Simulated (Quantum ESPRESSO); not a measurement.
A calculation with Quantum ESPRESSO 7.5 of NbRu (native input, structure typed inline):

pw.in

```
&CONTROL
  calculation = 'scf'
  prefix = 'pwscf'
  outdir = './tmp'
  pseudo_dir = './pseudo'
  tprnfor = .true.
  tstress = .true.
  disk_io = 'low'
/
&SYSTEM
  ibrav = 0
  celldm(1) = 8
  nat = 2
  ntyp = 2
  ecutwfc = 45
  ecutrho = 360
  nbnd = 22
  occupations = 'smearing'
  smearing = 'fd'
  degauss = 0.00367493
/
&ELECTRONS
  conv_thr = 4d-10
  electron_maxstep = 120
  mixing_beta = 0.5
/
ATOMIC_SPECIES
Ru   101.0700 ru_pbesol_v1.2.uspp.F.UPF
Nb    92.9064 nb_pbesol_v1.uspp.F.UPF
CELL_PARAMETERS alat
  0.7086472967347   0.0000000000000   0.0000000000000
  0.0000000000000   0.7086472967347   0.0000000000000
  0.0000000000000   0.0000000000000   0.7984092876544
ATOMIC_POSITIONS crystal
Ru     0.5000000000    0.5000000000    0.5000000000
Nb     0.0000000000    0.0000000000    0.0000000000
K_POINTS automatic
9 9 8 0 0 0
```

pp_density.in

```
&INPUTPP
  prefix = 'pwscf'
  outdir = './tmp'
  filplot = 'density.dat'
  plot_num = 0
/
&PLOT
  nfile = 1
  filepp(1) = 'density.dat'
  iflag = 3
  output_format = 6
  fileout = 'density.cube'
/
```

pp_potential.in

```
&INPUTPP
  prefix = 'pwscf'
  outdir = './tmp'
  filplot = 'potential.dat'
  plot_num = 11
/
&PLOT
  nfile = 1
  filepp(1) = 'potential.dat'
  iflag = 3
  output_format = 6
  fileout = 'potential.cube'
/
```

Potentials or basis: GBRV 1.5 PBEsol.

Command:

```sh
$ OMP_NUM_THREADS=1 mpirun -n 2 pw.x -nk 2 -in pw.in > pw.out
$ OMP_NUM_THREADS=1 mpirun -n 1 pp.x -in pp_density.in > pp_density.out
$ OMP_NUM_THREADS=1 mpirun -n 1 pp.x -in pp_potential.in > pp_potential.out
```

**Question.** Write the same calculation in another form: ASE script, structure from a POSCAR.

**Answer.** As run:

File run.py:

```python
import numpy as np
from ase.calculators.espresso import Espresso, EspressoProfile
from ase.io import read

atoms = read('POSCAR')

input_data = {
    'control': {'calculation': 'scf', 'prefix': 'pwscf', 'outdir': './tmp', 'tprnfor': True, 'tstress': True, 'disk_io': 'nowf'},
    'system': {'ecutwfc': 45.0, 'ecutrho': 360.0, 'nbnd': 22, 'occupations': 'smearing', 'smearing': 'fd', 'degauss': 0.00367493},
    'electrons': {'conv_thr': 4e-10, 'electron_maxstep': 120, 'mixing_beta': 0.5},
}
pseudopotentials = {'Ru': 'ru_pbesol_v1.2.uspp.F.UPF', 'Nb': 'nb_pbesol_v1.uspp.F.UPF'}
profile = EspressoProfile(command='mpirun -n 2 pw.x -nk 2', pseudo_dir='pseudo')
dft = Espresso(profile=profile, input_data=input_data, pseudopotentials=pseudopotentials, kpts=(9, 9, 8), koffset=(0, 0, 0))
atoms.calc = dft

print(f'energy {atoms.get_potential_energy():.8f} eV')
print('forces (eV/A)')
print(np.round(atoms.get_forces(), 6))
print('stress (eV/A^3, Voigt)')
print(np.round(atoms.get_stress(), 8))
print(f'Fermi level {dft.get_fermi_level():.4f} eV')
```

File POSCAR:

```
NbRu
1.0
    3.0000000000      0.0000000000      0.0000000000
    0.0000000000      3.0000000000      0.0000000000
    0.0000000000      0.0000000000      3.3800000000
Ru Nb
1 1
Direct
    0.5000000000      0.5000000000      0.5000000000
    0.0000000000      0.0000000000      0.0000000000
```

Potentials or basis: GBRV 1.5 PBEsol.

Launch:

```sh
$ OMP_NUM_THREADS=1 python run.py
```

Both were run:

|  | native input, structure typed inline | ASE script, structure from a POSCAR |
| --- | --- | --- |
| Pressure | 4.1 GPa | 4.1 GPa |
| Band gap on the k mesh | none (metal or under the smearing width) | none (metal or under the smearing width) |

Keys that steer only the numerical path or the files written may differ.

Run times: of two timed runs behind this (PBEsol single point; inputs of 2 atoms), the shorter took 23 s of wall time and the longer 26 s, on 2 MPI ranks of Arm Neoverse N1. The hosts were shared with other jobs, which can slow a run.
